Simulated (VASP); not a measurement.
Crystal: Sb2Ru.

```
CELL_PARAMETERS angstrom
5.95140 0.00000 0.00000
0.00000 6.67430 0.00000
0.00000 0.00000 3.17900
ATOMIC_POSITIONS crystal
Sb 0.18120 0.35900 0.00000
Sb 0.81880 0.64100 0.00000
Sb 0.68120 0.14100 0.50000
Sb 0.31880 0.85900 0.50000
Ru 0.00000 0.00000 0.00000
Ru 0.50000 0.50000 0.50000
```

* Program: VASP 6.6.1
* Task: relaxation of cell and atoms
* Functional: RPBE
* Potentials or basis: VASP PAW PBE potentials, release 64 (Sb, Ru_pv)
* Cutoff: 600 eV
* k mesh: 6 × 6 × 12
* Occupations: methfessel-paxton, width 0.1 eV
* Spin: no spin polarisation

At the start: pressure 6.7 GPa; volume 21.05 Å³/atom.

Problem. Where does the relaxation end?

Solution. Over 10 steps the energy falls by 23.1 meV/atom and the volume is 22.19 Å³/atom (+5.4 %); space group Pnnm (No. 58, to 0.05 Å).

The path:
| step | energy change (eV) | largest force (eV/Å) | pressure (GPa) | volume (Å³) |
| --- | --- | --- | --- | --- |
| 1 | 0.0000 | 0.1734 | 6.70 | 126.27 |
| 2 | 0.1050 | 0.2490 | -6.95 | 143.06 |
| 3 | -0.1343 | 0.1276 | -0.10 | 133.07 |
| 4 | -0.1343 | 0.1265 | 0.02 | 132.94 |
| 5 | -0.1376 | 0.0672 | 0.03 | 133.05 |
| 6 | -0.1381 | 0.0373 | 0.05 | 133.12 |
| 7 | -0.1381 | 0.0340 | 0.04 | 133.12 |
| 8 | -0.1384 | 0.0045 | -0.04 | 133.24 |
| 9 | -0.1384 | 0.0062 | -0.04 | 133.21 |
| 10 | -0.1384 | 0.0010 | 0.02 | 133.13 |

Final structure:
```xyz
6
Lattice="6.0499 0.0000 0.0000 0.0000 6.7812 0.0000 0.0000 0.0000 3.2451" Properties=species:S:1:pos:R:3 pbc="T T T"
Sb    1.1050    2.4249    0.0000
Sb    4.9449    4.3563    0.0000
Sb    4.1299    0.9657    1.6226
Sb    1.9200    5.8155    1.6226
Ru    0.0000    0.0000    0.0000
Ru    3.0250    3.3906    1.6226
```

Caveat: the PAW data sets were made with another functional, which shifts forces and pressure a little.

Cost: the RPBE cell relaxation behind this (6 atoms in its input) needed 9.4 min of wall time on 2 MPI ranks of Intel Xeon 6975P-C (Granite Rapids). Launch command: `mpirun -np 2 vasp_std > vasp.out`. The host was shared with other jobs, which can slow a run.
